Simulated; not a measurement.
input.yaml

```yaml
crystal:
  lattice:
    - [0.0, 2.5422164298, 2.5422164298]
    - [2.5422164298, 0.0, 2.5422164298]
    - [2.5422164298, 2.5422164298, 0.0]
  atoms:
    - { symbol: Th, position: [0.0, 0.0, 0.0] }
hamiltonian:
  xc: pbe
  pseudopotentials:
    kind: paw_fr
    paw:
      Th: "pseudopotentials/Th.paw"
basis:
  ecutwfc: 420
  fft_grid_basis: typed
kpoints:
  mp_grid: { grid: [11, 11, 11], shift: [0, 0, 0] }
magnetization:
  noncollinear: true
  spin_orbit: true
scf:
  occupations: { method: fermi_dirac, width: 0.1 }
```

Output

```
Engine: dft, aarch64-unknown-linux-gnu
Pseudopotentials: kind: paw_fr
Pseudopotential: Th, paw_fr, valence charge 12, recommended cutoff 420 eV (normal) 
Functional definition: PBE
  parameter kappa = 0.804
  parameter beta = 0.06672455060314922
  exchange = pbe_x(kappa = kappa, mu = beta*pi^2/3)
  correlation = pbe_c(beta = beta)
non-collinear run that drives no moment, with spin-orbit: no starting moment large enough to seed its density (crystal.atoms[].spin), no starting occupations that ask for one, no magnetisation constraint and no magnetic field, so the semilocal B_xc is pinned to zero
Crystal: 1 atoms, lattice volume = 32.860 Å³
Basis set: ecut = 420 eV, 645 PW (Γ)
Bands: 20, of which v1, the nominal top of the filled ones, is band 12 counted from 1 (11 counted from 0)
Symmetry: 48 space group operations + 48 with time reversal
Magnetic group: BNS 225.117 (UNI 1619), of the structure as read, at distance tolerance 3.2e-5 Å
k-points: 56 of 1331
Projection manifold: j_resolved (fully-relativistic pseudo-atomic orbitals)
Non-local potential: Th, projectors of the file, l = 0: 3, l = 1: 4, l = 2: 4, l = 3: 6
PAW form: soft (Blöchl's): semilocal exchange-correlation on the pseudo side does not see the compensation charge
PAW one-centre angular grid: Th, 590 points (default); XC on 64 Gauss nodes
Initial density: superposition of atomic densities (chi_scale 0.1, normalization cell)
Initial wavefunctions: pseudopotential atomic-orbital guess
Functional: x = pbe(κ = 0.804, μ = 0.2195149727645171), c = pbe(β = 0.06672455060314922)
SCF iter   1: F=—  HF=-13307.152905 eV  |F-HF|=—  |Δ(HF+E_count)|=         —  Δρ=2.90e-2  dr2=4.29e-1  dr2_m=0.00e0 (ungated)  ethr=3.10e-3  |M|=0.00e0 ∫|m|=0.00e0 μB  |m|>n=0.0e0 m-floor=0.0e0 τ_xc=0.0e0  β_m=0.30  ⟨swp⟩=4.3  Hψ=3069  notcnv=0
SCF iter   2: F=—  HF=-13307.074447 eV  |F-HF|=—  |Δ(HF+E_count)|=   7.85e-2  Δρ=2.17e-2  dr2=2.44e-1  dr2_m=0.00e0 (ungated)  ethr=3.10e-3  |M|=0.00e0 ∫|m|=0.00e0 μB  |m|>n=0.0e0 m-floor=0.0e0 τ_xc=0.0e0  β_m=0.65  ⟨swp⟩=2.2  Hψ=985  notcnv=0
SCF iter   3: F=—  HF=-13306.969008 eV  |F-HF|=—  |Δ(HF+E_count)|=   1.05e-1  Δρ=2.86e-3  dr2=2.33e-3  dr2_m=0.00e0 (ungated)  ethr=2.04e-3  |M|=0.00e0 ∫|m|=0.00e0 μB  |m|>n=0.0e0 m-floor=0.0e0 τ_xc=0.0e0  β_m=0.81  ⟨swp⟩=3.3  Hψ=1292  notcnv=0
SCF iter   4: F=—  HF=-13306.969671 eV  |F-HF|=—  |Δ(HF+E_count)|=   6.63e-4  Δρ=7.09e-4  dr2=2.68e-4  dr2_m=0.00e0 (ungated)  ethr=1.94e-5  |M|=0.00e0 ∫|m|=0.00e0 μB  |m|>n=0.0e0 m-floor=0.0e0 τ_xc=0.0e0  β_m=0.81  ⟨swp⟩=2.0  Hψ=1136  notcnv=0
SCF iter   5: F=—  HF=-13306.969562 eV  |F-HF|=—  |Δ(HF+E_count)|=   1.09e-4  Δρ=5.50e-5  dr2=1.29e-6  dr2_m=0.00e0 (ungated)  ethr=2.23e-6  |M|=0.00e0 ∫|m|=0.00e0 μB  |m|>n=0.0e0 m-floor=0.0e0 τ_xc=0.0e0  β_m=0.87  ⟨swp⟩=2.6  Hψ=916  notcnv=0
SCF iter   6: F=—  HF=-13306.969562 eV  |F-HF|=—  |Δ(HF+E_count)|=   3.38e-7  Δρ=1.01e-5  dr2=5.30e-8  dr2_m=0.00e0 (ungated)  ethr=8.33e-10  |M|=0.00e0 ∫|m|=0.00e0 μB  |m|>n=0.0e0 m-floor=0.0e0 τ_xc=0.0e0  β_m=0.85  ⟨swp⟩=3.0  Hψ=1432  notcnv=0
SCF iter   7: F=-13306.969562 eV  HF=-13306.969562 eV  |F-HF|=1.33e-10  |Δ(HF+E_count)|=   1.83e-8  Δρ=6.80e-7  dr2=2.03e-10  dr2_m=0.00e0 (ungated)  ethr=4.42e-10  |M|=0.00e0 ∫|m|=0.00e0 μB  |m|>n=0.0e0 m-floor=0.0e0 τ_xc=0.0e0  ⟨swp⟩=1.0  Hψ=1733  notcnv=0
SCF 1 converged in 7 iterations: F = -13306.969562 eV  dr2 = 2.03e-10
SCF converged after 7 iterations
Magnetization: |M| = 0.0000 μB,  M = (+0.0000, +0.0000, +0.0000) μB
Absolute magnetization: 0.0000 μB (∫|m|)
  site 0: m = (+0.0000, +0.0000, +0.0000) μB, |m| = 0.0000 μB  (R = 1.48 Å)
Free energy (F): -13306.969562 eV
Harris-Foulkes:  -13306.969562 eV  (|F-HF|=1.33e-10)
Internal energy: -13306.925803 eV  (E = F + TS)
E sigma→0 (E₀):  -13306.947683 eV
Entropy (-TS):   -0.043759 eV (-43.759 meV/atom)
Fermi energy:    15.347939 eV
--- Per-component energies (eV) ---
  E_band       = -7.785439
  E_kinetic    = 226.934310
  E_local      = -328.837813  (includes V_loc(G=0)·N_el)
  E_nonlocal   = 155.799611
  E_hartree    = 81.122046
  E_xc         = -389.487288
  E_vxc        = -177.226841  (∫ρ·V_xc dr)
  E_paw        = -12117.550437  (= ΣΔE_a)
  E_vpaw       = -46.699031  (= ΣTr[D̂ρ^β])
  E_aug_tail   = -0.000001  (compensation charges beyond the density's cutoff)
  E_ewald      = -934.906232
  E_smearing   = -0.043759  (= −TS)
  E_closure    = 0.000000  (closes the sum)
  Σ components = -13306.969562   (vs F -13306.969562, Δ=0.00e0)
```

Timing: the run behind this took 2.6 s of wall time on 4 threads (processor not recorded). The program was a development build.
